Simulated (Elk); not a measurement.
Si: single point with PBE

Crystal: Si.

```
CELL_PARAMETERS angstrom
2.60449 0.00517 -0.01146
-1.29777 2.25828 -0.00872
-0.01078 -0.01570 2.49115
ATOMIC_POSITIONS crystal
Si 0.98790 0.98721 0.98432
```

The cell isn't the ideal one: cell strained at random at fixed volume.

- Program: Elk 11.2.3 (patched build)
- Task: single point
- Functional: PBE
- Potentials or basis: APW+lo converged
- rgkmax: 10
- k mesh: 12 × 12 × 11
- Occupations: fermi-dirac, width 0.05 eV
- Spin: no spin polarisation

```json
{
 "Band gap on the k mesh": "none (metal or under the smearing width)",
 "Density of states at the Fermi level": "0.27 states/eV per cell"
}
```

Levels at points of the mesh, in eV from the Fermi level:
| k point | band 1 | band 2 | band 3 | band 4 | band 5 |
| --- | --- | --- | --- | --- | --- |
| (0.00, 0.00, 0.00) | -14.11 | 7.39 | 7.58 | 10.65 | 10.75 |
| (0.50, 0.00, 0.00) | -7.51 | -6.78 | 5.43 | 6.70 | 12.53 |
| (0.00, 0.50, 0.00) | -7.51 | -6.78 | 5.43 | 6.70 | 12.53 |
| (0.50, 0.50, 0.00) | -7.44 | -6.76 | 5.29 | 6.61 | 12.60 |

It took 2.1 min on 2 threads of Arm Neoverse V2, on a shared host, peak memory 0.15 GiB.

Caveat: some core charge leaks from the spheres.
